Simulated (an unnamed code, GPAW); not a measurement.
## A script for PbClF (GLLB-SC)

These are simulated results from GPAW 26.7.0, not measurements. The cell began as a measured structure and was relaxed with r2SCAN+rVV10 in plane waves (unnamed code). All runs are without spin polarisation.

Space group P4/nmm (No. 129), tetragonal; a = 4.087 Å, c = 7.188 Å in the conventional setting, 20.01 Å³ an atom. Around Pb lie 4 F at 2.52 Å and 5 Cl at 3.07–3.19 Å; around Cl lie 5 Pb at 3.07–3.19 Å and 4 F at 3.25 Å; around F lie 4 Pb at 2.52 Å and 4 Cl at 3.25 Å.

GLLB-SC is a model potential. Its fundamental gap is the Kohn-Sham gap plus a derivative discontinuity, which the script evaluates at the band edges among the listed k points. Its total energy isn't variational and serves nothing here.

run.py reads:

```python
import json
from ase import Atoms
from gpaw import GPAW, PW, FermiDirac

atoms = Atoms(['Pb', 'Pb', 'Cl', 'Cl', 'F', 'F'],
              cell=[[4.08692575, 0.0, 0.0], [0.0, 4.08692575, 0.0], [0.0, 0.0, 7.18791199]],
              scaled_positions=[[0.0, 0.5, 0.205599461], [0.5, 0.0, 0.794400539], [0.0, 0.5, 0.649149017], [0.5, 0.0, 0.350850983], [0.0, 0.0, 0.0], [0.5, 0.5, 0.0]],
              pbc=True)
calc = GPAW(mode=PW(400), xc='GLLBSC', kpts={'size': (4, 4, 2), 'gamma': True},
            occupations=FermiDirac(0.02), maxiter=100, legacy_gpaw=True, txt='gpaw.txt')
atoms.calc = calc
res = {'energy': atoms.get_potential_energy(force_consistent=True)}
res['electrons'] = calc.get_number_of_electrons()
res['k'] = calc.get_ibz_k_points().tolist()
res['levels'] = [calc.get_eigenvalues(kpt=i).tolist() for i in range(len(res['k']))]
points = [[0.0, 0.0, 0.0], [0.0, 0.5, 0.0], [0.5, 0.5, 0.0], [0.0, 0.0, 0.5], [0.0, 0.5, 0.5], [0.5, 0.5, 0.5], [0.0, 0.411458, -0.5]]
bands = calc.fixed_density(kpts=points, symmetry='off', nbands=round(res['electrons']) // 2 + 6, convergence={'bands': -2}, txt='bands.txt')
res['points'] = [bands.get_eigenvalues(kpt=i).tolist() for i in range(len(points))]
homo, lumo = bands.get_homo_lumo()
potential = calc.hamiltonian.xc.response.calculate_discontinuity_potential(homo, lumo)
res['discontinuity'] = bands.hamiltonian.xc.response.calculate_discontinuity(potential)
json.dump(res, open('results.json', 'w'))
print('free energy (eV):', round(res['energy'], 5))
```

Command: `python run.py`.

The log gpaw.txt, trimmed of paths, versions and times, then the last line on the terminal. An iter line gives the energy in eV and the logarithms of the changes of orbitals (plane waves alone) and density (c: converged):

```
___ ___ ___ _ _ _
 |   |   |_  | | | |

 | | | | | . | | | |

 |__ |  _|___|_____|  26.7.0
 |___|_|

Input parameters:
  kpts: {gamma: True,
         size: (4, 4, 2)}
  maxiter: 100
  mode: {ecut: 400.0,
         name: pw}
  occupations: {fixmagmom: False,
                name: fermi-dirac,
                width: 0.02}
  xc: GLLBSC

System changes: positions, numbers, cell, pbc, initial_charges, initial_magmoms

Initialize ...

species:
  Pb:
    name:    Lead
    Z:       82.0
    valence: 14
    core:    68
    charge:  0.0  # [|e|]
    compensation charges:
      type: gauss
      rc: 0.38  # [Å]
      lmax: 2
    cutoffs:
      filter: 2.36  # [Å]
      core: 2.43  # [Å]
    projectors
    | kind |    occ | energy [eV] | rcut [Å] |

    |------|--------|-------------|----------|

    |   6s |  2.000 |     -13.011 |    1.259 |

    |   6p |  2.000 |      -4.841 |    1.275 |

    |   5d | 10.000 |     -22.546 |    1.217 |

    |    s |        |      14.200 |    1.259 |

    |    p |        |      22.370 |    1.275 |

    |    d |        |       4.665 |    1.217 |

    Using partial waves for Pb as LCAO basis

  Cl:
    name:    Chlorine
    Z:       17.0
    valence: 7
    core:    10
    charge:  0.0  # [|e|]
    compensation charges:
      type: gauss
      rc: 0.25  # [Å]
      lmax: 2
    cutoffs:
      filter: 1.40  # [Å]
      core: 1.49  # [Å]
    projectors
    | kind |    occ | energy [eV] | rcut [Å] |

    |------|--------|-------------|----------|

    |   3s |  2.000 |     -24.525 |    0.794 |

    |   3p |  5.000 |     -12.463 |    0.794 |

    |    s |        |       2.686 |    0.794 |

    |    p |        |      14.748 |    0.794 |

    |    d |        |       0.000 |    0.794 |

    Using partial waves for Cl as LCAO basis

  F:
    name:    Fluorine
    Z:       9.0
    valence: 7
    core:    2
    charge:  0.0  # [|e|]
    compensation charges:
      type: gauss
      rc: 0.20  # [Å]
      lmax: 2
    cutoffs:
      filter: 1.14  # [Å]
      core: 0.74  # [Å]
    projectors
    | kind |    occ | energy [eV] | rcut [Å] |

    |------|--------|-------------|----------|

    |   2s |  2.000 |     -36.122 |    0.635 |

    |   2p |  5.000 |     -16.598 |    0.635 |

    |    s |        |      -8.911 |    0.635 |

    |    p |        |      10.613 |    0.635 |

    |    d |        |       0.000 |    0.635 |

    Using partial waves for F as LCAO basis

Reference energy: -1164736.513430  # eV

Spin-paired calculation

Convergence criteria:
 Maximum [total energy] change in last 3 cyles: 0.0005 eV / valence electron
 Maximum integral of absolute [dens]ity change: 0.0001 electrons / valence electron
 Maximum integral of absolute [eigenst]ate change: 4e-08 eV^2 / valence electron
 Maximum number of scf [iter]ations: 100
 (Square brackets indicate name in SCF output, whereas a 'c' in
 the SCF output indicates the quantity has converged.)

Symmetries present (total): 8

  ( 1  0  0)  ( 1  0  0)  ( 0  1  0)  ( 0  1  0)  ( 0 -1  0)  ( 0 -1  0)
  ( 0  1  0)  ( 0 -1  0)  ( 1  0  0)  (-1  0  0)  ( 1  0  0)  (-1  0  0)
  ( 0  0  1)  ( 0  0  1)  ( 0  0 -1)  ( 0  0 -1)  ( 0  0 -1)  ( 0  0 -1)

  (-1  0  0)  (-1  0  0)
[... 3 lines left out ...]
32 k-points: 4 x 4 x 2 Monkhorst-Pack grid + [1/8,1/8,1/4]
12 k-points in the irreducible part of the Brillouin zone
       k-points in crystal coordinates                weights
   0:     0.00000000    0.00000000    0.00000000          1/32
   1:     0.00000000    0.00000000    0.50000000          1/32
   2:     0.25000000    0.00000000    0.00000000          4/32
   3:     0.25000000    0.00000000    0.50000000          4/32
   4:     0.25000000    0.25000000    0.00000000          4/32
   5:     0.25000000    0.25000000    0.50000000          4/32
   6:     0.50000000    0.00000000    0.00000000          2/32
   7:     0.50000000    0.00000000    0.50000000          2/32
   8:     0.50000000    0.25000000    0.00000000          4/32
   9:     0.50000000    0.25000000    0.50000000          4/32
          ...
  11:     0.50000000    0.50000000    0.50000000          1/32

Wave functions: Plane wave expansion
  Cutoff energy: 400.000 eV
  Number of coefficients (min, max): 2164, 2215
  Pulay-stress correction: 0.000000 eV/Ang^3 (de/decut=0.000000)
  Using FFTW library
  ScaLapack parameters: grid=1x1, blocksize=None
  Wavefunction extrapolation:
    Improved wavefunction reuse through dual PAW basis

Occupation numbers: Fermi-Dirac:
  width: 0.0200  # eV

Eigensolver
   Davidson(niter=2)

Densities:
  Coarse grid: 20*20*35 grid
  Fine grid: 40*40*70 grid
  Total Charge: 0.000000

Density mixing:
  Method: separate
  Backend: msr1
  Linear mixing parameter: 0.05
  old densities: 10
  Width of damping distribution: 1.1
  Damping of long wavelength oscillations: 20

Hamiltonian:
  XC and Coulomb potentials evaluated on a 40*40*70 grid
  Using the GLLBSC Exchange-Correlation functional
  External potential:
    NoExternalPotential

XC parameters: GLLBSC functional being used consists of
  -----------------------------------------------------------------------
  | Weight | Module     | Description                                   |

  -----------------------------------------------------------------------
  |  1.000 | SCREENING  | GGA_X_PBE_SOL with 2 nearest neighbor stencil |

  |  1.000 | RESPONSE   | eps=0.0500 eV                                 |

  |  1.000 | XC         | GGA_C_PBE_SOL with 2 nearest neighbor stencil |

  -----------------------------------------------------------------------

Total number of cores used: 1

Number of atoms: 6
Number of atomic orbitals: 34
Number of bands in calculation: 34
Number of valence electrons: 56
Bands to converge: occupied

... initialized

Initializing position-dependent things.

Density initialized from atomic densities
Creating initial wave functions:
  34 bands from LCAO basis set

    .---------.
   /|         |

  / |         |

 *  |         |

 |  |         |

 | Cl Pb      |

 |  |         |

 |  |         |

 |  |         |

 | Pb-Cl------.
 | /    F    /
 |/         /
 F---------*
Positions:
   0 Pb     0.000000    2.043463    1.477831    ( 0.0000,  0.0000,  0.0000)
   1 Pb     2.043463    0.000000    5.710081    ( 0.0000,  0.0000,  0.0000)
   2 Cl     0.000000    2.043463    4.666026    ( 0.0000,  0.0000,  0.0000)
   3 Cl     2.043463    0.000000    2.521886    ( 0.0000,  0.0000,  0.0000)
   4 F      0.000000    0.000000    0.000000    ( 0.0000,  0.0000,  0.0000)
   5 F      2.043463    2.043463    0.000000    ( 0.0000,  0.0000,  0.0000)

Unit cell:
           periodic     x           y           z      points  spacing
  1. axis:    yes    4.086926    0.000000    0.000000    20     0.2043
  2. axis:    yes    0.000000    4.086926    0.000000    20     0.2043
  3. axis:    yes    0.000000    0.000000    7.187912    35     0.2054

  Lengths:   4.086926   4.086926   7.187912
  Angles:   90.000000  90.000000  90.000000

Effective grid spacing dv^(1/3) = 0.2047

iter:   1   -32.884334
iter:   2   -28.558396   -0.87  -1.13
iter:   3   -26.534408   -1.00  -1.19
iter:   4   -24.316990   -1.48  -1.41
iter:   5   -25.507899   -1.57  -1.62
iter:   6   -23.709469   -1.96  -1.59
iter:   7   -23.892487   -3.36  -2.30
iter:   8   -23.817147   -3.91  -2.32
iter:   9   -23.817567   -4.49  -2.67
iter:  10   -23.790773c  -4.41  -2.86
iter:  11   -23.770705   -4.55  -3.02
iter:  12   -23.771287c  -5.48  -3.77
iter:  13   -23.766580c  -5.81  -4.25c
iter:  14   -23.768460c  -6.53  -4.20c
iter:  15   -23.768511c  -6.77  -4.82c
iter:  16   -23.768528c  -7.80c -4.78c

Converged after 16 iterations.

Energy contributions relative to reference atoms: (reference = -1164736.513430)

Kinetic:        +74.693670
Potential:      -67.938576
External:        +0.000000
XC:             -30.891825
Entropy (-ST):   -0.000000
Local:           +0.368204
SIC:             +0.000000
--------------------------
Free energy:    -23.768528
Extrapolated:   -23.768528

GLLBSC response reference energy: 1.52123 eV (from HOMO)

Showing only first 2 kpts
 Kpt  Band  Eigenvalues  Occupancy
  0    26      0.44826    2.00000
  0    27      1.27248    2.00000
  0    28      6.76990    0.00000
  0    29      7.81394    0.00000

  1    26      0.58902    2.00000
  1    27      1.47283    2.00000
  1    28      5.77435    0.00000
  1    29      7.46711    0.00000

Fermi level: 2.32666

Gap: 4.253 eV
Transition (v -> c):
  (s=0, k=6, n=27, [0.50, 0.00, 0.00]) -> (s=0, k=1, n=28, [0.00, 0.00, 0.50])
Direct/indirect transitions are different
Direct gap: 4.302 eV
Transition at: (s=0, k=1, n=27, [0.00, 0.00, 0.50])

free energy (eV): -23.76853
```

The gap in the log is over the mesh alone; results.json adds the listed points. GLLB-SC gives a gap of 5.81 eV (4.195 eV Kohn-Sham over the listed points plus 1.616 eV discontinuity). On the same cell, plane-wave PBE (unnamed code, 6×6×4 k points and the special points) gives a gap of 3.47 eV and r2SCAN a gap of 3.91 eV; on shared hosts these took about 9.2 and 21 core-seconds on the 6-atom cell. Spin-orbit coupling, left out in all these runs, can cut or reorder the gap by tenths of an eV, up to about 1 eV with Pb or Bi.

Spin-orbit coupling is left out, which matters wherever the heavy atoms make up the band edges.
